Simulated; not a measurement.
# Point defect: Se on a S site in SnS₂

Method: DFT PBE, scalar-relativistic, plane waves, PAW. (420 eV cutoff, 2×2×2 k-mesh, shifted by half a step, Gaussian smearing of 0.01 eV, collinear spin in charge +1, -1 alone)

Host crystal, relaxed:

```
CELL_PARAMETERS angstrom
3.70312 0.00000 0.00000
-1.85156 3.20700 0.00000
0.00000 0.00000 6.82768
ATOMIC_POSITIONS crystal
Sn 0.00000 0.00000 0.00000
S 0.33333 0.66667 0.21645
S 0.66667 0.33333 0.78355
```

Supercell of 27 atoms, rows in host cell vectors: -1 1 1; -1 -2 1; 2 1 1. Atoms relax at the host's cell from a start displaced at random by 0.05 Å near the defect, so other minima may exist. The cell is small, so energies carry finite-size errors of tenths of an eV. The host's Kohn–Sham gap is 1.53 eV. Atoms are taken from and returned to the elements' standard states. Charged cells are corrected for image charges with the computed static dielectric tensor (mean 12.3) and aligned with the host's potential at far atoms (alignment terms reach 0.25 eV; the program doubts the alignment in some charges, where it is up to 0.25 eV). No band-filling term is added, and the Fermi level counts from the host's valence band top.

Defect: Se on a S site set at (0.333, 0.667, 0.216) of the host cell. Before relaxation its nearest neighbours are 3 Sn at 2.60 Å.

| charge | E_f at the valence band top (eV) | over the neutral state (eV) | moment (μB) | largest move (Å) | atoms near the site |
| --- | --- | --- | --- | --- | --- |
| +1 | 0.10 | 0.00 | 1.00 | 0.19 | 1 Sn at 2.75 Å, 2 Sn at 2.77 Å |
| 0 | 0.10 | 0.00 | 0.00 | 0.19 | 3 Sn at 2.71 Å |
| -1 | 1.75 | 1.65 | 0.50 | 0.19 | 3 Sn at 2.72 Å |

Among the charges computed the stable one is 0 at the valence band top and stays so across the gap. In charge -1 the extra carrier would gain by moving to a band edge of the host, so it isn't bound in the gap. In charge -1 the cell has partly filled bands: a level of the defect may be part filled, the carrier may sit in the host's bands, or levels may cross between the k points, so transitions that involve it are doubtful. Without the alignment that the program doubts, the level (+1/0) would lie at 0.01 eV, inside the gap, so these runs don't decide whether the defect changes charge there. Fractional moments come from partly filled bands of the small cell.

Timing: 7 of the runs behind this (inputs of 2 to 32 atoms) needed 3.7 s to 16 min of wall time each (median 25 s), on 1 to 10 threads of various Intel Xeon processors (where recorded). Among them: PBE single point, 3.7 s on 4 threads; PBE relaxation (3 runs), 2.6 to 16 min each on 4 threads. Launch command of the longest: `dft run input.yaml --threads 4 --pin off --max-ram 10240MiB --backend cpu --events-out ev --progress --plain --runs-dir out`. This isn't a like-for-like benchmark. Some machines were shared, so the times are rough. The program was a development build.
